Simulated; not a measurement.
Born–Oppenheimer molecular dynamics of a 24-atom SiO2 cell at 15.50 Å³/atom, computed with an electronic-structure code: Langevin thermostat at 1500 K, 187 steps of 2.0 fs, friction 0.03 1/fs. The run is short and the cell small, so it isn't an equilibrium average.

```yaml
crystal:
  lattice:
    - [7.562919, 0.088626, -0.262941]
    - [0.088626, 6.839925, 0.18844]
    - [-0.262941, 0.18844, 7.206582]
  atoms:
    - { symbol: Si, position: [0.9145407374, 0.0744093103, 0.6819319541] }
    - { symbol: Si, position: [0.7378978679, 0.0035766771, 0.0447489052] }
    - { symbol: Si, position: [0.0735726115, 0.0158538407, 0.3077662707] }
    - { symbol: Si, position: [0.2341251385, 0.7772355094, 0.9024357462] }
    - { symbol: Si, position: [0.3521914957, 0.3001292468, 0.3939517896] }
    - { symbol: Si, position: [0.4247388928, 0.8869524178, 0.5628499748] }
    - { symbol: Si, position: [0.1322351045, 0.4242158674, 0.723822956] }
    - { symbol: Si, position: [0.496867003, 0.6802432515, 0.2365779612] }
    - { symbol: O, position: [0.2263566454, 0.3911649783, 0.5484104987] }
    - { symbol: O, position: [0.6756136308, 0.7857442139, 0.1467001621] }
    - { symbol: O, position: [0.2389070193, 0.9282530882, 0.4426481073] }
    - { symbol: O, position: [0.0852155299, 0.9171184075, 0.7574537482] }
    - { symbol: O, position: [0.1310242069, 0.5533889451, 0.899714035] }
    - { symbol: O, position: [0.484726667, 0.4673089814, 0.2947665714] }
    - { symbol: O, position: [0.7664819869, 0.9472248513, 0.8206043076] }
    - { symbol: O, position: [0.3246365166, 0.7797926885, 0.1447813638] }
    - { symbol: O, position: [0.9244683372, 0.0679184001, 0.4771556103] }
    - { symbol: O, position: [0.9606545769, 0.2938684858, 0.7547027022] }
    - { symbol: O, position: [0.6042714489, 0.1594804202, 0.095796922] }
    - { symbol: O, position: [0.9688648518, 0.9771632431, 0.0910569609] }
    - { symbol: O, position: [0.2048724249, 0.2307873473, 0.2494287661] }
    - { symbol: O, position: [0.5681059521, 0.7666629953, 0.4575672054] }
    - { symbol: O, position: [0.4050705598, 0.8224415458, 0.7837704396] }
    - { symbol: O, position: [0.489436354, 0.139232635, 0.5343459258] }
  symmetry: { detect: false }
basis:
  ecutwfc: 420
kpoints:
  mp_grid: { grid: [1, 1, 1], shift: [0.0, 0.0, 0.0] }
hamiltonian:
  xc: pbe
scf:
  occupations: { method: fermi_dirac, width: 0.1293 }
  lower_state_search: "off"
  convergence: { dr2_threshold: 1.0e-06 }
output:
  forces: true
  stress: true
md:
  timestep: 2.0
  n_steps: 187
  ensemble: nvt_langevin
  friction: 0.03
  temperature: 1500.0
  initial_velocities: maxwell_boltzmann
  seed: 52159
```

```bash
dft run input.yaml --threads 2 --pin off --max-ram 5120MiB --backend cpu --events-out ev --progress --plain --runs-dir out
```

Level of theory: DFT PBE, scalar-relativistic, plane waves, PAW.

5 frames, positions in Å (not wrapped into the cell) and forces in eV/Å:

```xyz
24
Lattice="7.563 0.089 -0.263 0.089 6.840 0.188 -0.263 0.188 7.207" Properties=species:S:1:pos:R:3:forces:R:3 pbc="T T T" time_fs=0.0 temperature_K=1438 free_energy_over_first_frame_eV=0.000
Si    6.744    0.719    4.688   -1.030   -3.730    8.180
Si    5.569    0.098    0.129   -0.270   -3.430   -0.670
Si    0.477    0.173    2.202   -0.320    3.350   -1.100
Si    1.602    5.507    6.588   -1.370    2.000    0.680
Si    2.587    2.158    2.803    4.960   -1.230    0.090
Si    3.143    6.210    4.112    2.230    3.770   -0.200
Si    0.847    3.050    5.261   -3.210   -1.240    2.170
Si    3.756    4.741    1.702    7.200    6.070    1.340
O     1.602    2.799    3.966    0.750    1.610    0.030
O     5.141    5.462    1.028   -0.910   -1.500   -0.550
O     1.773    6.454    3.302   -1.840   -2.240   -0.260
O     0.527    6.423    5.609    1.870   -0.720    2.010
O     0.803    3.966    6.554    2.200    1.760   -0.380
O     3.630    3.295    2.085   -2.160   -6.100    1.690
O     5.665    6.702    5.891    0.570    2.780   -2.030
O     2.486    5.390    1.105   -4.730    0.890   -5.220
O     6.872    0.636    3.208    0.950   -0.390   -7.760
O     7.093    2.237    5.242    0.430    0.310   -0.410
O     4.559    1.162    0.562   -0.040    1.440   -0.040
O     7.390    6.787    0.586    1.250    0.680    4.480
O     1.504    1.644    1.787   -2.720   -2.020   -0.930
O     4.244    5.380    3.293   -1.970   -0.670   -0.200
O     2.930    5.809    5.697    0.120   -1.130   -0.290
O     3.573    1.096    3.748   -1.960   -0.250   -0.650
24
Lattice="7.563 0.089 -0.263 0.089 6.840 0.188 -0.263 0.188 7.207" Properties=species:S:1:pos:R:3:forces:R:3 pbc="T T T" time_fs=94.0 temperature_K=1553 free_energy_over_first_frame_eV=-2.387
Si    6.938    0.773    4.972    4.830    3.110   -3.330
Si    5.663   -0.158    0.161   -2.030   -4.370    1.240
Si    0.516    0.205    2.354    4.060    1.180   -3.060
Si    1.841    5.792    6.467    0.940    1.270   -0.150
Si    2.617    2.449    2.673   -5.020   -3.830    0.670
Si    3.300    6.622    4.008   -1.570   -4.590   -1.300
Si    0.477    3.293    5.144    3.450   -0.240   -1.480
Si    3.701    5.210    1.632    3.070   -0.190   -2.670
O     1.584    2.752    4.060   -2.070    2.180    1.400
O     4.956    4.950    0.455    0.450    1.410    1.650
O     1.801    6.078    3.186    1.130    0.380    1.600
O     0.899    7.109    6.064    1.270   -0.670    0.140
O     0.964    4.372    6.191   -0.030    0.790   -0.180
O     3.086    3.608    1.822    2.160    2.520   -0.200
O     5.982    6.995    6.008   -4.520   -1.800    0.770
O     2.317    5.712    0.886   -0.070   -0.230   -2.460
O     7.230    0.459    3.380   -3.680    1.490    3.310
O     6.732    2.585    5.227    0.100   -2.460   -0.690
O     4.373    0.459    0.727   -0.580    2.330    0.360
O     7.249    6.670    1.013    0.440    0.180    1.380
O     1.488    1.556    1.764   -1.050   -0.520    1.230
O     4.400    5.809    3.019   -1.480   -0.340    1.250
O     3.280    5.780    5.483   -2.230    1.610   -0.470
O     3.345    1.323    3.556    2.430    0.800    0.960
24
Lattice="7.563 0.089 -0.263 0.089 6.840 0.188 -0.263 0.188 7.207" Properties=species:S:1:pos:R:3:forces:R:3 pbc="T T T" time_fs=188.0 temperature_K=1027 free_energy_over_first_frame_eV=-2.989
Si    6.868    1.055    5.181    3.270   -0.340    0.230
Si    5.747   -0.373    0.287   -1.540    0.460    4.350
Si    0.553    0.768    2.515   -3.140   -1.350   -1.470
Si    2.082    6.128    6.327    1.370    1.020    0.590
Si    2.616    2.478    2.826   -0.640    4.000    1.570
Si    3.392    6.557    3.779   -0.710    1.900   -1.600
Si    0.801    3.503    5.549   -0.050   -0.400   -1.530
Si    4.040    5.014    1.580    1.430    1.290   -3.340
O     1.837    3.146    4.421    0.120   -1.100   -1.090
O     5.460    4.777    0.738    1.790    1.580   -0.010
O     1.839    6.600    3.067    0.870   -1.250    0.730
O     1.123    7.493    6.240   -1.020   -0.430   -0.610
O     0.996    5.053    5.803   -2.410   -1.820    0.150
O     3.419    3.748    2.317   -1.360   -3.580    0.140
O     5.768    7.122    6.205    2.400    1.360   -5.250
O     2.964    5.135    0.376   -2.540    0.220   -0.300
O     6.915    0.761    3.483    0.800    1.350    2.340
O     7.013    2.747    5.677    0.670   -0.320   -1.100
O     4.301    0.265    0.698    1.120   -0.750    0.510
O     7.288    7.274    1.126   -0.770   -1.460    0.470
O     1.268    2.175    1.991   -0.420   -0.620    0.560
O     4.433    5.601    3.003    0.240    2.610    2.850
O     3.390    6.059    5.287   -1.390    0.540    0.700
O     3.522    1.398    3.454    1.900   -2.890    1.110
24
Lattice="7.563 0.089 -0.263 0.089 6.840 0.188 -0.263 0.188 7.207" Properties=species:S:1:pos:R:3:forces:R:3 pbc="T T T" time_fs=280.0 temperature_K=1530 free_energy_over_first_frame_eV=-4.169
Si    7.210    1.199    5.515   -0.360    0.450    0.210
Si    5.632   -0.270    0.588    1.580   -1.610   -0.570
Si    0.318    0.633    2.929   -1.380   -1.080    0.250
Si    1.888    6.078    6.639   -0.470    1.720    0.140
Si    2.637    2.484    3.073   -0.880   -0.880   -0.630
Si    3.022    6.466    3.980    0.650   -1.290    0.860
Si    0.554    3.877    5.090   -0.820   -6.760   -1.370
Si    3.842    4.924    1.606    0.170    1.950   -1.870
O     1.756    3.111    4.419    1.330    0.980   -1.770
O     5.252    4.879    0.755    1.850   -0.390   -0.500
O     1.417    6.315    3.649    0.430   -1.510    0.060
O     1.182    7.568    6.651   -0.700   -0.500   -0.550
O     0.853    4.996    5.962   -0.440    4.830    2.940
O     3.446    3.368    1.953   -0.610   -2.760    2.320
O     6.174    7.278    6.547   -1.590   -0.290    0.480
O     2.361    5.129    0.787    1.090    0.180    1.420
O     6.841    1.087    3.915    1.370   -0.710   -0.420
O     7.186    2.852    5.554   -0.330    1.770    0.080
O     4.192    0.014    1.124   -1.520    2.590   -0.590
O     7.058    6.879    1.746   -1.270   -0.360   -0.780
O     1.352    1.711    2.396   -0.520    1.840   -1.520
O     4.012    5.472    3.114   -1.510    0.420    3.880
O     3.075    6.245    5.623    1.870   -1.350   -1.280
O     3.239    1.174    3.839    2.060    2.740   -0.790
24
Lattice="7.563 0.089 -0.263 0.089 6.840 0.188 -0.263 0.188 7.207" Properties=species:S:1:pos:R:3:forces:R:3 pbc="T T T" time_fs=374.0 temperature_K=1151 free_energy_over_first_frame_eV=-1.635
Si    7.159    1.227    5.569   -9.220    2.800   -3.810
Si    5.717   -0.122    0.618    0.050   -0.500   -0.430
Si    0.236    0.713    2.747    0.410   -1.370    3.190
Si    1.786    6.204    6.413    2.910   -1.220    2.760
Si    2.330    2.644    3.118    4.080   -0.300    2.540
Si    2.934    6.830    3.987    0.160   -0.200   -2.460
Si    0.509    3.790    5.495   -2.710   -2.130    0.380
Si    3.800    5.052    1.749    1.860    0.210   -0.690
O     1.527    3.291    4.512    3.070   -0.630   -3.270
O     5.330    5.085    0.885   -1.250   -0.190    0.940
O     1.325    6.387    3.646    1.560    1.660   -0.420
O     1.117    7.742    6.393    5.670   -2.700    1.670
O     0.412    5.152    6.141    1.870    4.330    1.550
O     3.073    3.506    2.003    1.690    1.090    1.350
O     5.918    7.780    6.664    1.480   -1.550   -2.860
O     2.551    5.436    0.817   -2.380    2.460   -4.840
O     6.855    1.035    3.830    0.490    0.650    1.400
O     6.886    2.936    5.650    0.900   -0.420   -0.010
O     4.604    0.694    1.212   -2.770    1.440    1.540
O     7.329    6.938    1.414   -0.300   -1.280   -0.480
O     1.247    1.920    2.261   -2.310   -1.100   -0.530
O     3.884    5.832    3.185    0.740   -1.760   -1.980
O     3.107    6.090    5.337   -2.560   -1.650    6.920
O     3.467    1.480    4.038   -3.430    2.370   -2.450
```

Over the second half the temperature averages 1436 K and the pressure (kinetic part included, positive in compression) 2.0 GPa. Mean square displacements at the end: O 0.50 Å², Si 0.26 Å² (from the start of this run, the atoms' common shift taken off).

One k point is coarse for so small a cell, so forces and above all the pressure are rough.

Time: 3.7 min on 2 threads of Arm Neoverse V2 (shared host), peak memory 0.42 GiB.